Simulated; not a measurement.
**Molecular dynamics of Li3Sb**

Level of theory: DFT, PBE, scalar-relativistic, no spin polarisation; plane waves to 420 eV with PAW datasets, 4×4×4 k-mesh, Gaussian smearing of 0.05 eV; PAW files: the program's generated set soft_2.

The chain of runs began from a cell as deposited in COD, expanded in volume.

A 2×1×1 supercell of the relaxed crystal (8 atoms) starts from its ideal positions with Maxwell–Boltzmann velocities for 300 K; NVE (no thermostat), time step 2.0 fs.

```yaml
crystal:
  lattice:
    - [0.0, 6.550295207, 6.550295207]
    - [3.2751476035, 0.0, 3.2751476035]
    - [3.2751476035, 3.2751476035, 0.0]
  atoms:
    - { symbol: Li, position: [0.25, 0.5, 0.5] }
    - { symbol: Li, position: [0.125, 0.25, 0.25] }
    - { symbol: Li, position: [0.375, 0.75, 0.75] }
    - { symbol: Sb, position: [0.0, 0.0, 0.0] }
    - { symbol: Li, position: [0.75, 0.5, 0.5] }
    - { symbol: Li, position: [0.625, 0.25, 0.25] }
    - { symbol: Li, position: [0.875, 0.75, 0.75] }
    - { symbol: Sb, position: [0.5, 0.0, 0.0] }
basis:
  ecutwfc: 420
  ecutrho_ratio: 4
kpoints:
  mp_grid: { grid: [4, 4, 4] }
hamiltonian:
  xc: pbe
scf:
  occupations: { method: gaussian, width: 0.05 }
output:
  forces: true
  stress: true
  eigenvalues: true
md:
  timestep: 2.0
  n_steps: 20
  ensemble: nve
  temperature: 300
  initial_velocities: maxwell_boltzmann
  seed: 455115
```

Launched as:
```sh
dft run input.yaml --threads 8 --pin off --max-ram 12288MiB --backend cpu --events-out ev --progress --plain --runs-dir out
```

Task: How do temperature, potential energy and pressure develop over the first steps?

Result: Kinetic energy flows into the lattice: the temperature goes from 300 K to a minimum of 58 K at 26 fs and stands at 179 K after 40 fs, with the potential energy 14 meV/atom over the start. All atoms start at the bottom of their wells, so equipartition hands about half of the kinetic energy to the potential: the mean over the second half of the steps is 97 K against 150 K for an even split. The run is far too short for thermal averages. The temperature counts 3N − 3 degrees of freedom, and the pressure holds the kinetic part.

```
t (fs)  T (K)  E_pot − E_pot(0) (meV/atom)  P (GPa)  rms shift (Å)  drift of the conserved energy (meV/atom)
   0.0    300                          0.0     0.25          0.000                                      0.00
   2.0    296                          0.4     0.26          0.018                                      0.00
   4.0    286                          1.6     0.27          0.036                                      0.01
   6.0    268                          3.6     0.29          0.053                                      0.01
   8.0    246                          6.1     0.32          0.070                                      0.02
  10.0    219                          9.2     0.35          0.085                                      0.04
  12.0    190                         12.5     0.38          0.100                                      0.05
  14.0    160                         15.9     0.42          0.113                                      0.06
  16.0    132                         19.1     0.46          0.124                                      0.07
  18.0    106                         22.0     0.49          0.134                                      0.08
  20.0     85                         24.4     0.51          0.142                                      0.09
  22.0     69                         26.2     0.53          0.148                                      0.10
  24.0     60                         27.2     0.55          0.152                                      0.10
  26.0     58                         27.5     0.55          0.155                                      0.10
  28.0     62                         27.0     0.55          0.155                                      0.10
  30.0     73                         25.8     0.54          0.154                                      0.09
  32.0     89                         23.9     0.52          0.152                                      0.08
  34.0    109                         21.7     0.50          0.147                                      0.07
  36.0    132                         19.1     0.47          0.142                                      0.06
  38.0    155                         16.4     0.45          0.136                                      0.05
  40.0    179                         13.8     0.42          0.129                                      0.04
```

Task: At t = 32.0 fs the atoms stand as follows. Give the forces (eV/Å).
```xyz
8
Lattice="0.000 6.550 6.550 3.275 0.000 3.275 3.275 3.275 0.000" Properties=species:S:1:pos:R:3 pbc="T T T"
Li    3.231    3.190    3.227
Li    1.749    1.386    1.624
Li    4.971    5.064    4.924
Sb   -0.043   -0.028    0.030
Li    3.301    6.479    6.469
Li    1.643    4.978    5.012
Li    5.103    8.222    8.182
Sb    0.023    3.312    3.247
```

Result: 
```tsv
atom	Fx	Fy	Fz
Li1	0.07	0.07	0.04
Li2	-0.28	0.50	-0.10
Li3	-0.13	-0.37	-0.07
Sb4	0.38	-0.01	0.28
Li5	0.16	0.09	0.07
Li6	0.03	-0.10	-0.30
Li7	-0.47	-0.19	-0.03
Sb8	0.24	0.01	0.10
```

For elements this heavy, spin–orbit coupling would shift levels and gaps; it isn't included here. The k-mesh is coarse, so small energy differences aren't converged.

Time and hardware: the run behind this (8 atoms in its input) took 58 s of wall time on 8 threads (processor not recorded). The program was a development build.
